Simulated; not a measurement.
## Calculated with an electronic-structure code: RbZn4As3, settings compared

Run with:

```bash
dft run input.yaml --threads 1 --pin off --max-ram 2560MiB --backend cpu --events-out ev --progress --plain --runs-dir out
```

The input file (plane waves):

```yaml
crystal:
  lattice:
    - [4.194014, 0.0, 0.0]
    - [0.0, 4.194014, 0.0]
    - [0.0, 0.0, 10.411137]
  atoms:
    - { symbol: Rb, position: [0.0, 0.0, 0.5] }
    - { symbol: Zn, position: [0.0, 0.5, 0.15912] }
    - { symbol: Zn, position: [0.5, 0.0, 0.15912] }
    - { symbol: Zn, position: [0.0, 0.5, 0.84088] }
    - { symbol: Zn, position: [0.5, 0.0, 0.84088] }
    - { symbol: As, position: [0.5, 0.5, 0.29233] }
    - { symbol: As, position: [0.5, 0.5, 0.70767] }
    - { symbol: As, position: [0.0, 0.0, 0.0] }
  symmetry: { tolerance: 0.0003 }
kpoints:
  mp_grid: { grid: [4, 4, 2], shift: [0, 0, 0] }
magnetization:
  spin_polarized: false
scf:
  occupations: { method: fermi_dirac, width: 0.0259 }
hamiltonian:
  pseudopotentials: { kind: paw }
  xc: pbe
basis:
  ecutwfc: 420
output:
  forces: true
  stress: true
  eigenvalues: true
relax:
  max_steps: 40
  cell: {}
```

Origin of the cell: a database entry, scaled a little.

Output of this run (shortened):

```
Pseudopotentials: kind: paw
Pseudopotential: Rb, paw, valence charge 9, recommended cutoff 420 eV (normal), Rb.paw
Pseudopotential: Zn, paw, valence charge 12, recommended cutoff 420 eV (normal), Zn.paw
Pseudopotential: As, paw, valence charge 15, recommended cutoff 420 eV (normal), As.paw
Functional definition: PBE
  exchange = pbe_x(kappa = kappa, mu = beta*pi^2/3)
  correlation = pbe_c(beta = beta)
Crystal: 8 atoms, lattice volume = 183.129 Å³
Basis set: ecut = 420 eV, 3551 PW (Γ), exchange–correlation on 60×60×144 points (8 copies of the dense FFT grid, shifted against one another)
Bands: 62, of which v1, the nominal top of the filled ones, is band 51 counted from 1 (50 counted from 0)
Symmetry: 16 space group operations
Space group: P4/mmm (ITA 123), of the structure as read, at distance tolerance 1.7e-3 Å
[… 7 lines left out …]
Initial density: superposition of atomic densities (neutral atoms: chi_scale 0, normalization atom), corrected by the library's trained network
Functional: x = pbe(κ = 0.804, μ = 0.219515), c = pbe(β = 0.066725)
SCF iter   1: F=—  HF=-31114.000674 eV  Δρ=1.50e-3  dr2=5.56e-3  defer=6
SCF iter   2: F=—  HF=-31113.999805 eV  Δρ=8.08e-4  dr2=2.06e-3  defer=55
SCF iter   3: F=—  HF=-31113.999294 eV  Δρ=5.29e-4  dr2=2.83e-4  defer=55
SCF iter   4: F=—  HF=-31113.999163 eV  Δρ=1.26e-4  dr2=2.11e-5  defer=55
SCF iter   5: F=—  HF=-31113.999204 eV  Δρ=3.45e-5  dr2=2.96e-6  defer=55
SCF iter   6: F=—  HF=-31113.999205 eV  Δρ=1.27e-5  dr2=5.35e-7  defer=55
SCF iter   7: F=-31113.999205 eV  HF=-31113.999205 eV  Δρ=4.44e-6  dr2=8.75e-8
relax step   1: F+E_penalty+E_count = -31113.999205 eV  Δ(F+E_penalty+E_count) = +0.000e0 eV  max|allowed force component| = 1.031e-1 eV/Å  Δτ_max = 0.0000 Å  P = +0.612 GPa  Ω = 183.129 Å³ […]
relax step   2: F+E_penalty+E_count = -31114.025741 eV  Δ(F+E_penalty+E_count) = -2.654e-2 eV  max|allowed force component| = 9.992e-3 eV/Å  Δτ_max = 0.0512 Å  P = +0.293 GPa  Ω = 185.978 Å³ […]
relax step   3: F+E_penalty+E_count = -31114.027266 eV  Δ(F+E_penalty+E_count) = -1.526e-3 eV  max|allowed force component| = 3.391e-3 eV/Å  Δτ_max = 0.0075 Å  P = -0.036 GPa  Ω = 187.439 Å³ […]
relax step   4: F+E_penalty+E_count = -31114.027369 eV  Δ(F+E_penalty+E_count) = -1.028e-4 eV  max|allowed force component| = 1.790e-3 eV/Å  Δτ_max = 0.0015 Å  P = -0.014 GPa  Ω = 187.280 Å³ […]
relax step   5: F+E_penalty+E_count = -31114.028975 eV  Δ(F+E_penalty+E_count) = -1.606e-3 eV  max|allowed force component| = 1.856e-3 eV/Å  Δτ_max = 0.0000 Å  P = -0.014 GPa  Ω = 187.280 Å³  stress off target by 3.48e-2 GPa […]
SCF 5 converged in 7 iterations: F = -31114.028975 eV  dr2 = 6.65e-11
basis re-selected at this cell: Δ(F+E_penalty+E_count) = -1.606e-3 eV, ΔP = -0.000 GPa vs the last step (what re-selecting the basis moved, of the pressure what is left beyond the Pulay corre […]
SCF converged after 7 iterations
Free energy (F): -31114.028975 eV
Harris-Foulkes:  -31114.028975 eV  (|F-HF|=4.37e-11)
Internal energy: -31114.024230 eV  (E = F + TS)
E sigma→0 (E₀):  -31114.026603 eV
Entropy (-TS):   -0.004746 eV (-0.593 meV/atom)
Fermi energy:    7.760737 eV
--- Per-component energies (eV) ---
  E_band       = -783.335635
  E_kinetic    = 1025.265703
  E_local      = -16568.871349  (includes V_loc(G=0)·N_el)
  E_nonlocal   = 615.046726
  E_hartree    = 7826.932455
  E_xc         = -916.627219
  E_vxc        = -581.985039  (∫ρ·V_xc dr)
  E_paw        = -15433.818932  (= ΣΔE_a)
  E_vpaw       = -926.655434  (= ΣTr[D̂ρ^β])
  E_aug_tail   = -0.001457  (compensation charges beyond the density's cutoff)
  E_ewald      = -7661.950155
  E_smearing   = -0.004746  (= −TS)
  Σ components = -31114.028975   (vs F -31114.028975, Δ=0.00e0)
--- Forces (eV/Å), atoms counted from 1 ---
  atom   1  Rb    -0.000000     0.000000     0.000000
  atom   2  Zn     0.000000     0.000000     0.001856
  atom   3  Zn     0.000000     0.000000     0.001856
  atom   4  Zn     0.000000     0.000000    -0.001856
  atom   5  Zn     0.000000     0.000000    -0.001856
  atom   6  As    -0.000000     0.000000     0.000185
  atom   7  As    -0.000000     0.000000    -0.000185
  atom   8  As     0.000000    -0.000000     0.000000
  max |Σ_I F_I| component: 5.55e-17 eV/Å
--- Stress (GPa, compression-positive) ---
       -0.004166       0.000000       0.000000
        0.000000      -0.004166       0.000000
        0.000000       0.000000      -0.034800
  P = ⅓ Tr σ = -0.0144 GPa (-0.144 kbar)
--- Relaxed structure (4 steps of the walk, 4 accepted, 1 SCFs on fresh bases) ---
  F+E_penalty+E_count = -31114.028975 eV   max|allowed force component| = 1.856e-3 eV/Å   (the final SCF, on the basis selected at the relaxed cell)
  cell:  # Å, volume = 187.2798 Å³
    - [4.262345, 0.0, 0.0]
    - [0.0, 4.262345, 0.0]
    - [0.0, 0.0, 10.308457]
  atoms:
    - { symbol: Rb, position: [0.0, 0.0, 0.500000] }
    - { symbol: Zn, position: [0.0, 0.5, 0.155144] }
    - { symbol: Zn, position: [0.5, 0.0, 0.155144] }
    - { symbol: Zn, position: [0.0, 0.5, 0.844856] }
    - { symbol: Zn, position: [0.5, 0.0, 0.844856] }
    - { symbol: As, position: [0.5, 0.5, 0.286834] }
    - { symbol: As, position: [0.5, 0.5, 0.713166] }
    - { symbol: As, position: [0.0, 0.0, 0.0] }
```

The same input was run again with these changes:

1. `hamiltonian.pseudopotentials` { kind: paw } → { kind: paw, source: jth }; `scf.mixing.preconditioner` default → resta; `basis.ecutwfc` 420 → "800 eV"
2. `scf.convergence.dr2_threshold` default → 0.0001
3. `scf.convergence.dr2_threshold` default → 1.0e-06; `hamiltonian.xc` pbe → r2scan
4. `crystal.symmetry` { tolerance: 0.0003 } → { detect: false }

```tsv
run	end	SCF iterations	volume (Å³/atom)	max force component (eV/Å)	moment (μB)	ΔE(σ→0) (meV/atom)
base	converged	33	23.41	0.002	–	0
1	converged	31	23.46	0.003	–	–
2	converged	18	23.41	0.001	–	0.00
3	converged	24	22.51	0.007	–	–
4	converged	33	23.41	0.008	–	0.00
```

Energies are compared only where functional, datasets, charge and starting cell are the same.

Caveats of the base run: the k mesh is coarse if the cell is a metal; the relaxation held the start's symmetry, so the end may be a saddle point.

Run 1: the cutoff lies below the datasets' advice.
Run 2: the SCF threshold is loose for forces.
Run 3: the SCF threshold is loose for forces; the cutoff lies below the datasets' advice.
Run 4: the displaced walk ended near the symmetry of the start; the program displaced the start to leave a saddle point.

The base run ran for 48 s of wall time on 1 CPU thread(s) of a shared host, from the program's own first density.
